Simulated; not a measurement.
A series in volume per atom on MgPd

Results calculated with an electronic-structure code, not measured. Periodic Kohn-Sham DFT of a crystal at fixed atoms; pressure and stress are positive in compression; the energy is the free energy less that of spherical unpolarised free atoms; site moments are those in the method's own spheres, positive along +z.

Cell of the first row (space group Pm-3m, No. 221):
```
cell vectors (Å)
   3.1064     0.0000     0.0000
   0.0000     3.1064     0.0000
   0.0000     0.0000     3.1064
atoms (fractions of the cell vectors)
Mg  0.00000  0.00000  0.00000
Pd  0.50000  0.50000  0.50000
```

Settings of every row: method all-electron LAPW; functional PBE; relativity scalar; k mesh 12x12x12; filling fermi-dirac; smearing width 0.03 eV; basis error target 1 meV/atom; nucleus gaussian.

Atom start moment: 0 on all atoms.

```csv
row,volume per atom (Å³),energy less free atoms (eV/atom),pressure (GPa)
1,14.988,-3.3029,8.421
2,15.383,-3.3195,5.191
3,15.777,-3.3287,2.375
4,16.172,?,?
5,16.566,-3.3286,-2.223
```

Question: what energy less free atoms and pressure should row 4 give?

Worked fit of energy less free atoms. Take u = (V_r/V)^(2/3) − 1 with V_r = 15.58 Å³ an atom, which is twice the finite (Eulerian) strain; such expansions in the strain, on which the Birch-Murnaghan equation of state is built, carry the rest volume and the bulk modulus. The shown rows have u = 0.02616, 0.00852, -0.00834, -0.04008. Least squares give energy less free atoms = −3.32495 + 0.5458 × u + 11.35 × u² eV/atom; a straight line predicts inner rows, each left out in turn, worse (root mean square 0.0078 against 4.2e-05 eV/atom). All shown rows lie on it to the printed digit. Its lowest point lies at u = -0.0240, or V = 16.16 Å³ an atom, and the curvature there gives the bulk modulus at fixed shape and fractions, B = (4/9)(1 + u)² E″(u)/V = 95.3 GPa. The withheld row has u = -0.02456, so the fit gives −3.32495 + 0.5458 × (-0.02456) + 11.35 × (-0.02456)² = -3.3315 eV/atom.

The calculation gave -3.3315 eV/atom. The fit meets it to the printed digit.

Worked fit of pressure. Take u = (V_r/V)^(2/3) − 1 with V_r = 15.58 Å³ an atom, which is twice the finite (Eulerian) strain; such expansions in the strain, on which the Birch-Murnaghan equation of state is built, carry the rest volume and the bulk modulus. The shown rows have u = 0.02616, 0.00852, -0.00834, -0.04008. Least squares give pressure = 3.7354 + 167.074 × u + 459.46 × u² GPa; a straight line predicts inner rows, each left out in turn, worse (root mean square 0.32 against 0.0026 GPa). The rows lie off it by 0.001, -0.001, 0.001, 0.000. The pressure vanishes at u = -0.0239, or V = 16.16 Å³ an atom, and there the bulk modulus at fixed shape and fractions is B = −V dP/dV = (2/3)(1 + u) dP/du = 94.4 GPa. The withheld row has u = -0.02456, so the fit gives 3.7354 + 167.074 × (-0.02456) + 459.46 × (-0.02456)² = -0.091 GPa.

The calculation gave -0.082 GPa. The fit lies 0.009 GPa (11 % of the value, 0.085 % of the column's range) below it; its largest miss of a shown row is 0.001 GPa.

Timing: 5 timed runs behind this (inputs of 2 atoms) took 11 to 14 s of wall time each (median 11 s), on one thread (processor not recorded). The program was a development build.
